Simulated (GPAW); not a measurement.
TiAl: relaxation of cell and atoms with PBEsol+D3(BJ)+ATM

TiAl:

```
Ti Al
1.0
     2.86726    0.00000    0.00000
    -1.43363    2.48312    0.00000
     0.00000    0.00000    4.67808
Ti Al
1 1
Cartesian
  0.0000 0.0000 0.0000
  0.0000 1.6554 2.3390
```

The cell comes from a database or a generator and needn't be the stable form of this composition.

```json
{
 "Program": "GPAW 26.7.0",
 "Task": "relaxation of cell and atoms",
 "Functional": "PBEsol",
 "Dispersion": "D3(BJ)+ATM",
 "Potentials or basis": "PAW data sets generated in the run's folder for this functional",
 "Cutoff": "600 eV",
 "Basis": "pw",
 "k mesh": "9 × 9 × 5",
 "Occupations": "fermi-dirac, width 0.05 eV",
 "Spin": "no spin polarisation",
 "Maxiter": "150",
 "Optimizer": "BFGS",
 "Fmax": "0.02 eV/Å",
 "Max steps": "60",
 "Convergence": "density=1e-05 forces=0.0001"
}
```

| Property | Result |
| --- | --- |
| Relaxed volume | 15.63 Å³/atom |
| Relaxed cell | a = 2.802 Å, b = 2.802 Å, c = 4.597 Å, α = 90.00°, β = 90.00°, γ = 120.00° |
| Space group after relaxing (to 0.05 Å) | P-6m2 (No. 187) |
| Energy gained by relaxing | 20.7 meV/atom |
| Ionic steps | 7 |
| Pressure after relaxing | -0.1 GPa |
| Band gap on the k mesh | none (metal or under the smearing width) |
| Dispersion energy per atom | -0.445 eV |

The path:
```
step  energy change (eV)  largest force (eV/Å)  pressure (GPa)  volume (Å³)
   1              0.0000                0.0000           -6.79        33.31
   2             -0.0178                0.0000           -5.31        32.81
   3             -0.0400                0.0000            0.35        31.18
   4             -0.0405                0.0000           -0.03        31.28
   5             -0.0407                0.0000           -0.11        31.30
   6             -0.0413                0.0000           -0.20        31.30
   7             -0.0414                0.0000           -0.09        31.27
```

Final structure:
```
Ti Al
1.0
     2.80229    0.00000    0.00000
    -1.40114    2.42685    0.00000
     0.00000    0.00000    4.59733
Ti Al
1 1
Direct
  0.00000 0.00000 0.00000
  0.33333 0.66667 0.50000
```

Levels at points of the mesh, in eV from the Fermi level:
| k point | band 5 | band 6 | band 7 | band 8 | band 9 | band 10 |
| --- | --- | --- | --- | --- | --- | --- |
| (0.00, 0.00, 0.00) | -9.30 | -2.41 | -1.96 | 1.36 | 1.36 | 2.99 |

Run time: 72 s on 1 thread of Arm Neoverse V2 (shared host), peak memory 0.22 GiB.

Caveat: the real-space grid changes only in steps as the cell moves; pairwise dispersion overbinds metals, which lowers pressure and volume.
